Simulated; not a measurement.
## AgBiSe2, a database entry at a rescaled volume

```yaml
crystal:
  lattice:
    - [1.22630, -3.94932, 0.00000]
    - [0.00000, 2.16505, -3.52328]
    - [5.74629, 3.94932, 0.00000]
  atoms:
    - { symbol: Ag, position: [0.00000, 0.00000, 0.00000] }
    - { symbol: Bi, position: [0.50000, 0.50000, 0.50000] }
    - { symbol: Se, position: [0.26000, 0.74000, 0.78000] }
    - { symbol: Se, position: [0.74000, 0.26000, 0.22000] }
```

The numbers come from plane-wave PAW DFT: PBE, no spin polarisation, 420 eV, 10×10×10 Γ-centred k points, fermi-dirac occupations (width 0.1 eV). Nothing was relaxed.

**Question.** Is there a gap, and of what kind?

**Answer.** The gap is 0.15 eV, indirect (the least direct gap found is 0.73 eV).

**Question.** How is the charge shared?

**Answer.** Bader charges in e: Ag +0.32, Bi +0.97, Se -0.64. In the mean Bi gives up most and Se takes most.

**Question.** Is the cell too large or too small?

**Answer.** The pressure is 1.8 GPa (compression positive), so with the atoms held at these fractions the cell would first expand. The principal stresses 0.9, 2.3, 2.3 GPa differ, so its shape would change too.

**Question.** Which orbitals make up the band edges?

**Answer.** Within 0.7 eV of the edges, the states project mainly on Se p (70 %) and Ag d (16 %) below the gap and on Bi p (55 %), Se p (17 %) and Ag s (15 %) above it.

Origin: a database entry at a rescaled volume. Caveats: no spin-orbit coupling, which can shift this gap by tenths of an eV; the gap is not wide against the smearing.

Time and hardware: the run behind this (4 atoms in its input) took 58 s of wall time on one thread (processor not recorded). The program was a development build.
